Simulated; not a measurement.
Input and command of a calculation (plane waves; scalar-relativistic PAW potentials unless the input names others):

```yaml
crystal:
  lattice:
    - [2.1038793797, 1.2146753263, 6.8839733936]
    - [-2.1038793797, 1.2146753263, 6.8839733936]
    - [0.0, -2.4293506523, 6.8839733936]
  atoms:
    - { symbol: Al, position: [0.0002448558, 0.0002448558, 0.0002448558] }
    - { symbol: In, position: [0.4993131781, 0.4993131781, 0.4993131781] }
    - { symbol: As, position: [0.880658263, 0.880658263, 0.880658263] }
    - { symbol: As, position: [0.369783703, 0.369783703, 0.369783703] }
basis:
  ecutwfc: 420
kpoints:
  mp_grid: { grid: [12, 12, 12] }
hamiltonian:
  xc: pbe
scf:
  occupations: { method: fermi_dirac, width: 0.3 }
  n_extra_bands: 0
  max_iter: 100
output:
  forces: true
  eigenvalues: true
  stress: true
```

```bash
dft run input.yaml --threads 1 --pin off --max-ram 2560MiB --backend cpu --events-out ev --progress --plain --runs-dir out
```

**Question.** What will the program do with this input?

**Answer.** The program refuses it, because of too few bands (scf.n_extra_bands: not typed → 0). Also changed, but not at fault: scf.occupations: {"method": "gaussian", "width": 0.1} → {"method": "fermi_dirac", "width": 0.3}. With the sound run's settings it is accepted.

Abridged log:
```
Error: inconsistent input (scf.n_extra_bands, scf.occupations.method): n_bands = 23 leaves no empty band above the 23 bands per channel that the deck's 46 electrons occupy, and the occupations search for the Fermi level (a smearing at a finite width, or tetrahedra): a level found among occupied bands alone can fill a metal as an insulator; raise scf.n_extra_bands until at least 24 bands are solved (omitted, it auto-derives to 31) (see scf.n_extra_bands in the input reference)
```